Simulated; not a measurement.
## MnAuO2 under changes of volume

One of the cells (12.585 Å³/atom); the others are scaled copies at fixed shape and fractional positions:

```
CELL_PARAMETERS angstrom
2.80291 -1.46559 0.00000
2.80291 1.46559 0.00000
-1.42197 0.00000 6.12739
ATOMIC_POSITIONS crystal
Au 0.00000 0.00000 0.00000
Mn 0.50000 0.50000 0.50000
O 0.90082 0.90082 0.66433
O 0.09918 0.09918 0.33567
```

The cell comes from a database or a generator and needn't be the stable form of this composition.

| Item | Value |
| --- | --- |
| Program | unnamed code |
| Functional | PBE |
| Potentials or basis | built-in PAW |
| Cutoff | 420 eV (not typed: the program's choice for these potentials) |
| k mesh | 10 × 10 × 5 |
| Occupations | fermi-dirac, width 0.05 eV |
| Spin | collinear spin, ferromagnetic start |
| Starting moments | [0.0, 4.0, 0.0, 0.0] μB |

| volume (Å³/atom) | energy over the lowest point (meV/atom) | pressure (GPa) | moment (μB per cell) | largest force (eV/Å) |
| --- | --- | --- | --- | --- |
| 11.830 | 47.14 | 15.6 | 3.95 | 0.269 |
| 12.082 | 26.12 | 11.2 | 3.97 | 0.167 |
| 12.334 | 11.69 | 7.2 | 3.98 | 0.083 |
| 12.585 | 3.19 | 3.7 | 3.99 | 0.056 |
| 12.837 | 0.00 | 0.4 | 4.00 | 0.110 |
| 13.089 | 1.58 | -2.4 | 4.00 | 0.177 |
| 13.341 | ? | ? | ? | ? |

Problem. What does the run at 13.341 Å³/atom give?

Solution. Energy over the lowest point 7.48 meV/atom; pressure -5.0 GPa; moment 4.00 μB per cell; largest force 0.243 eV/Å.

Worked out: A Birch-Murnaghan fit of order 3 (a polynomial in V^(-2/3)) to the other rows has its minimum at 12.88 Å³/atom with B0 = V·E''(V) = 153 GPa and B' = 4.4 at fixed shape and positions, which overstates the stiffness. It gives 7.49 meV/atom at 13.341 Å³/atom, against the run's 7.48, and -dE/dV = -5.0 GPa, against -5.0. A straight line through the other rows of the moment, of slope 0.0397 μB per Å³/atom, extrapolates to 4.02 μB, against the run's 4.00.

Energies are extrapolated to zero smearing.

Caveats: a cell with one magnetic atom can't hold antiferromagnetic order, which such compounds often take.

Cost: 7 timed runs behind this (PBE single point; inputs of 4 atoms) took 22 to 26 s of wall time each (median 25 s), on 2 threads of Arm Neoverse V1. Launch command: `dft run input.yaml --threads 2 --pin off --max-ram 5120MiB --backend cpu --events-out ev --progress --plain --runs-dir out`. The hosts were shared, so the times are rough. The program was a development build.
